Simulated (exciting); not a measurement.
# BAs (F-43m) in exciting: a series of runs, part 3 of 3

exciting sodium. The steps go on from the part before.

**5. Electric field gradients, LDA, collinear spin, ferromagnetic start**

File input.xml:

```xml
<input>
  <title>BAs</title>
  <structure speciespath="./" tshift="false">
    <crystal scale="1.88972612463">
      <basevect>0.000000000000 3.377849093700 0.000000000000</basevect>
      <basevect>-2.758002235900 1.688924546900 0.975101041800</basevect>
      <basevect>0.000000000000 1.688924546900 2.925303125300</basevect>
    </crystal>
    <species speciesfile="As.xml" rmt="2">
      <atom coord="0.750000000000 0.750000000000 0.750000000000" bfcmt="0 0 -8"/>
    </species>
    <species speciesfile="B.xml" rmt="1.45">
      <atom coord="0.000000000000 0.000000000000 0.000000000000" bfcmt="0 0 0"/>
    </species>
  </structure>
  <groundstate do="fromscratch" ngridk="7 7 7" rgkmax="7" gmaxvr="14" lmaxapw="10" lmaxmat="10" lmaxvr="8" xctype="LDA_PW" stype="Fermi Dirac" swidth="0.00183747" nempty="20" ValenceRelativity="iora*" epsengy="1e-05" epspot="1e-05" maxscl="90" tforce="true" outputlevel="normal">
    <spin reducebf="0.5" fixspin="total FSM" momfix="0 0 1"/>
  </groundstate>
  <properties>
    <EFG/>
    <mossbauer/>
  </properties>
</input>
```

Potentials or basis: all-electron LAPW+lo, shipped species files, valence relativity iora*.

On the command line:

```sh
OMP_NUM_THREADS=1 exciting_smp
```

INFO.OUT:

```text
================================================================================
EXCITING SODIUM started
[... 10 lines left out ...]

 Lattice vectors (cartesian) :
      0.0000000000      6.3832096774      0.0000000000
     -5.2118688770      3.1916048388      1.8426739128
      0.0000000000      3.1916048388      5.5280217383

 Reciprocal lattice vectors (cartesian) :
      0.4018510734      0.9843300823     -0.5683032380
     -1.2055532201      0.0000000000      0.0000000000
      0.4018510734     -0.0000000000      1.1366064760

 Unit cell volume                           :     183.9087250439
 Brillouin zone volume                      :       1.3487680554

 Species :    1 (As)
     parameters loaded from                 :    As.xml
     name                                   :    arsenic
     nuclear charge                         :     -33.00000000
     electronic charge                      :      33.00000000
     atomic mass                            :  136573.72190000
     muffin-tin radius                      :       2.00000000
     # of radial points in muffin-tin       :     350

     atomic positions (lattice) :
       1 :   0.75000000  0.75000000  0.75000000

     magnetic fields (cartesian) :
       1 :   0.00000000  0.00000000 -8.00000000

 Species :    2 (B)
     parameters loaded from                 :    B.xml
     name                                   :    boron
     nuclear charge                         :      -5.00000000
     electronic charge                      :       5.00000000
     atomic mass                            :   19707.24741000
[... 465 lines left out ...]
 Abs. change in max-nonIBS-force   (target) :   0.00000      ( 0.500000E-04)

++++++++++++++++++++++++++++++++++++++++++++++++++++++++++++++++++++++++++++++++
[... 43 further cycles ...]
+ SCF iteration number :   54                                                  +
++++++++++++++++++++++++++++++++++++++++++++++++++++++++++++++++++++++++++++++++
 Total energy                               :     -2282.62779447
 _______________________________________________________________
 Fermi energy                               :         0.29298337
 Kinetic energy                             :      2332.39056857
 Coulomb energy                             :     -4530.38869636
 Exchange energy                            :       -81.33543954
 Correlation energy                         :        -3.29422714
 No external B-field energy in total energy
[... 384 lines left out ...]
 RMS change in effective potential (target) :  0.656078E-07  ( 0.100000E-04)
 Absolute change in total energy   (target) :  0.192240E-05  ( 0.100000E-04)
 Charge distance                   (target) :  0.655558E-08  ( 0.100000E-04)
 Abs. change in max-nonIBS-force   (target) :   0.00000      ( 0.500000E-04)

++++++++++++++++++++++++++++++++++++++++++++++++++++++++++++++++++++++++++++++++
| Convergency criteria checked for the last 2 iterations                       +
| Convergence targets achieved. Performing final SCF iteration                 +
++++++++++++++++++++++++++++++++++++++++++++++++++++++++++++++++++++++++++++++++
 Total energy                               :     -2282.62905040
 _______________________________________________________________
 Fermi energy                               :         0.29295651
 Kinetic energy                             :      2332.38987153
 Coulomb energy                             :     -4530.38921350
 Exchange energy                            :       -81.33548740
 Correlation energy                         :        -3.29422104
 No external B-field energy in total energy
[... 22 lines left out ...]
 FSM global effective field       :    -0.09004752

++++++++++++++++++++++++++++++++++++++++++++++++++++++++++++++++++++++++++++++++
+ Self-consistent loop stopped                                                 +
++++++++++++++++++++++++++++++++++++++++++++++++++++++++++++++++++++++++++++++++
 STATE.OUT is written

--------------------------------------------------------------------------------
- Writing atomic positions and forces                                          -
--------------------------------------------------------------------------------

 Atomic positions (lattice) :
 atom     1  As  :     0.75000000    0.75000000    0.75000000
 atom     2   B  :     0.00000000    0.00000000    0.00000000

 Total atomic forces including IBS (cartesian) :
 atom     1  As  :    -0.00000000   -0.00000000    0.00000000
 atom     2   B  :     0.00000000    0.00000000   -0.00000000

 Atomic force components including IBS (cartesian) :
 atom     1  As  :     0.00000000    0.00000000   -0.00000000   HF force
                 :     0.00000000   -0.00000000   -0.00000000   core correction
                 :    -0.00000000   -0.00000000   -0.00000000   IBS correction
 atom     2   B  :    -0.00000000   -0.00000000    0.00000000   HF force
                 :    -0.00000000    0.00000000    0.00000000   core correction
                 :     0.00000000    0.00000000    0.00000000   IBS correction

********************************************************************************
* Groundstate module stopped                                                   *
********************************************************************************

================================================================================
| EXCITING SODIUM stopped                                                      =
================================================================================
```

stdout:

```text
Info(writeefg): electric field gradient written to EFG.OUT

Info(mossbauer):
 Mossbauer parameters written to MOSSBAUER.OUT
```

EFG.OUT:

```text
(electric field gradient tensor is in Cartesian coordinates)

Species :    1 (), atom :    1

 EFG tensor :
 -0.8380467936E-14 -0.2355961254E-11  0.5712457323E-12
 -0.2355961254E-11  0.1218411990E-11  0.3596263084E-11
  0.5712457323E-12  0.3596263084E-11 -0.1210031522E-11
 trace :  -0.1070326476E-25
 eigenvalues :
 -0.4581662874E-11  0.1599526478E-12  0.4421710226E-11

Species :    2 (), atom :    1

 EFG tensor :
  0.2216564034E-12 -0.4335632262E-11 -0.1135298580E-11
 -0.4335632262E-11  0.1751554367E-11  0.6174357445E-11
 -0.1135298580E-11  0.6174357445E-11 -0.1973210770E-11
 trace :   0.8481832453E-26
 eigenvalues :
 -0.7030271497E-11 -0.1449346032E-11  0.8479617529E-11
```

Hardware: 1 thread of Arm Neoverse V1, shared host.

Results:

- Net moment: 1.00 μB per cell
- Site moments: As +0.23; B +0.20 μB
- All electrons inside the program's atomic spheres: As 30.43; B 3.16 (radii As 2.0, B 1.45 bohr)

Caveat: the field gradient of a metal still moves by tens of percent with the k mesh; energies at fixed moment are off by some hundredths of an eV in this version, so none is listed; EFG.OUT prints the tensor in atomic units and with the sign opposite to the usual one; the total moment is fixed, so each spin has its own Fermi level.

**6. Summary**

| task | level | spin | fixed moment (μB) | cell | k mesh | smearing | outputlevel | nempty | maxscl | reducebf | mesh quality | gap on the mesh (eV) |
| --- | --- | --- | --- | --- | --- | --- | --- | --- | --- | --- | --- | --- |
| band structure | PBE | off | - | as given | 10 × 10 × 10 | fermi-dirac 0.05 eV | low | 10 | 60 | - | not flagged | 1.19 |
| band structure | PBE | SOC, no magnetisation | - | as given | 7 × 7 × 7 | fermi-dirac 0.05 eV | normal | 20 | 60 | - | not flagged | 1.15 |
| electric field gradients | BLYP+TS | off | - | atoms moved at random, drawn with an rms of 0.05 Å | 5 × 5 × 5 | fermi-dirac 0.01 eV | low | 10 | 60 | - | coarse | 0.85 |
| electric field gradients | LDA | collinear, ferromagnetic start | 1.0 | as given | 7 × 7 × 7 | fermi-dirac 0.05 eV | normal | 20 | 90 | 0.5 | not flagged | - |

Alike in all rows: potentials or basis all-electron LAPW+lo, shipped species files, valence relativity iora*; rgkmax 7.

Caveats: some runs use coarse meshes; the tetrahedron DOS on this energy grid can lose part of the weight of narrow d or f bands (some runs); EFG.OUT prints the tensor in atomic units and with the sign opposite to the usual one (some runs); the dispersion energy is computed afterwards and isn't part of the total energy (some runs); an odd mesh through Γ misses points on the zone boundary, where band edges often lie (some runs); the field gradient of a metal still moves by tens of percent with the k mesh (some runs); energies at fixed moment are off by some hundredths of an eV in this version, so none is listed (some runs).

Compare energies only between runs with the same functional and basis.
